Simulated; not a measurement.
input.yaml

```yaml
crystal:
  lattice:
    - [0.0, 3.838, 3.838]
    - [3.838, 0.0, 3.838]
    - [3.838, 3.838, 0.0]
  atoms:
    - { symbol: K, position: [0.25, 0.25, 0.25] }
    - { symbol: K, position: [0.75, 0.75, 0.75] }
    - { symbol: Se, position: [0.0, 0.0, 0.0] }
basis:
  ecutwfc: 500
kpoints:
  mp_grid: { grid: [6, 6, 6] }
  band_path:
    path:
      - [[0.0, 0.0, 0.0], [0.5, 0.0, 0.5], [0.625, 0.25, 0.625]]
      - [[0.375, 0.375, 0.75], [0.0, 0.0, 0.0], [0.5, 0.5, 0.5], [0.5, 0.25, 0.75], [0.5, 0.0, 0.5]]
    npoints: 14
hamiltonian:
  xc: r2scan
scf:
  occupations: { method: gaussian, width: 0.02 }
  n_extra_bands: 7
output:
  forces: true
  stress: true
  eigenvalues: true
  populations: true
  dos: { projected: true, de: 0.02, nscf_kmesh: { grid: [9, 9, 9] } }
  bader: true
  write_density: true
  write_potential: true
  elf: true
  volumetric_format: npy
```

Command:
```bash
dft run input.yaml --threads 1 --pin off --max-ram 2560MiB --backend cpu --events-out ev --progress --plain --runs-dir out
```

Method: DFT r2SCAN, scalar-relativistic, plane waves, PAW.

Abridged output (iterations and final results):

```
SCF iter   1: F=—  HF=-8566.965616 eV  |F-HF|=—  |Δ(HF+E_count)|=         —  Δρ=3.81e-3  dr2=2.56e-2  dr2_τ=5.21e-3  ethr=1.77e-3  ⟨swp⟩=6.4  Hψ=2014  notcnv=0
SCF iter   2: F=—  HF=-8566.982312 eV  |F-HF|=—  |Δ(HF+E_count)|=   1.67e-2  Δρ=1.63e-3  dr2=2.37e-3  dr2_τ=4.66e-4  ethr=7.52e-5  ⟨swp⟩=3.6  Hψ=905  notcnv=0  defer=40
SCF iter   3: F=—  HF=-8566.982135 eV  |F-HF|=—  |Δ(HF+E_count)|=   1.77e-4  Δρ=7.79e-4  dr2=2.92e-4  dr2_τ=1.96e-5  ethr=6.97e-6  ⟨swp⟩=2.6  Hψ=614  notcnv=0  defer=40
SCF iter   4: F=—  HF=-8566.982314 eV  |F-HF|=—  |Δ(HF+E_count)|=   1.79e-4  Δρ=1.38e-4  dr2=1.02e-5  dr2_τ=3.85e-6  ethr=8.58e-7  ⟨swp⟩=2.6  Hψ=501  notcnv=0  defer=40
SCF iter   5: F=—  HF=-8566.982321 eV  |F-HF|=—  |Δ(HF+E_count)|=   7.68e-6  Δρ=1.49e-5  dr2=1.76e-7  dr2_τ=2.18e-8  ethr=3.01e-8  ⟨swp⟩=3.0  Hψ=616  notcnv=0  defer=40
SCF iter   6: F=-8566.982322 eV  HF=-8566.982322 eV  |F-HF|=5.83e-9  |Δ(HF+E_count)|=   3.60e-7  Δρ=1.95e-6  dr2=3.90e-9  dr2_τ=9.82e-10  ethr=2.94e-10  ⟨swp⟩=13.1  Hψ=2758  notcnv=0
SCF 1 converged in 6 iterations: F = -8566.982322 eV  dr2 = 3.90e-9
SCF converged after 6 iterations
Free energy (F): -8566.982322 eV
Harris-Foulkes:  -8566.982322 eV  (|F-HF|=5.83e-9)
Internal energy: -8566.982322 eV  (E = F + TS)
E sigma→0 (E₀):  -8566.982322 eV
Fermi energy:    3.827416 eV
--- Per-component energies (eV) ---
  E_band       = -671.058881
  E_kinetic    = 628.084093
  E_local      = -4282.971564  (includes V_loc(G=0)·N_el)
  E_nonlocal   = -570.390303
  E_hartree    = 1924.921958
  E_xc         = -367.207861
  E_vxc        = -479.784032  (∫ρ·V_xc dr)
  E_paw        = -3500.830689  (= ΣΔE_a)
  E_vpaw       = 156.536330  (= ΣTr[D̂ρ^β])
  E_aug_tail   = -0.000213  (compensation charges beyond the density's cutoff)
  E_vtau       = 27.624619  (kinetic-family band-sum trace: ∫τ·v_τ [+ j·A + Jᵃ·Aᵃ] dr)
  E_ewald      = -2396.430602
  E_core_change = -2.157140  (= ΣΔE_core)
  E_smearing   =  0.000000  (= −TS)
--- Forces (eV/Å), atoms counted from 1 ---
  atom   1  K      0.00000000     0.00000000     0.00000000
  atom   2  K      0.00000000     0.00000000     0.00000000
  atom   3  Se     0.00000000     0.00000000     0.00000000
--- Stress (GPa, compression-positive) ---
        0.042705       0.000000       0.000000
        0.000000       0.042705       0.000000
        0.000000       0.000000       0.042705
  P = ⅓ Tr σ = 0.0427 GPa (0.427 kbar)
--- Band table (eV; the first three rows and the last of 16) ---
  k-point 0: bands = ["-42.9571", "-42.9571", "-42.9571", "-42.9552", "-42.9552", "-27.9608", "-27.9077", "-10.7614", "-10.7614", "-10.7614", "-10.5870", "-10.5870", "-10.5870", "-7.8189", "2.4187", "2.4187", "2.4187", "5.1016", "8.3698", "8.3698", "10.4038", "10.4038", "10.4038", "10.9491"]
  k-point 1: bands = ["-42.9571", "-42.9571", "-42.9571", "-42.9552", "-42.9552", "-27.9571", "-27.9111", "-10.7576", "-10.7512", "-10.7512", "-10.6208", "-10.6000", "-10.6000", "-7.7739", "2.2275", "2.4444", "2.4444", "5.6453", "8.3711", "8.3711", "9.7535", "10.4951", "10.5610", "10.5610"]
  k-point 2: bands = ["-42.9571", "-42.9571", "-42.9571", "-42.9552", "-42.9552", "-27.9471", "-27.9205", "-10.7583", "-10.7222", "-10.7222", "-10.6765", "-10.6346", "-10.6346", "-7.6885", "1.9907", "2.4958", "2.4958", "6.6661", "8.4490", "8.4490", "8.6245", "10.3064", "10.4937", "10.4937"]
  k-point 15: bands = ["-42.9571", "-42.9571", "-42.9571", "-42.9552", "-42.9552", "-27.9378", "-27.9289", "-10.9169", "-10.8209", "-10.7470", "-10.6229", "-10.5538", "-10.5423", "-7.6042", "2.0018", "2.3612", "2.5368", "6.3239", "8.3741", "9.0487", "9.5264", "9.8742", "10.2945", "10.5694"]
--- Löwdin populations: 3 sites ---
  site symbol q [e]
     0      K      8.2971
     1      K      8.2971
     2     Se     17.2747
  spilling = 0.003856 (of n_electrons = 34.000000)
--- Bader charges: 3 sites ---
  site symbol charge [e]  shift [e]
     0      K      0.7779     0.0000
     1      K      0.7779     0.0000
     2     Se     -1.5558     0.0000
  estimated error of the sums over rays = 8.8e-5 e
```

The run converged.

It took 36 s on 1 thread of Intel(R) Xeon(R) Platinum 8488C (Sapphire Rapids) (shared host), peak memory 0.68 GiB.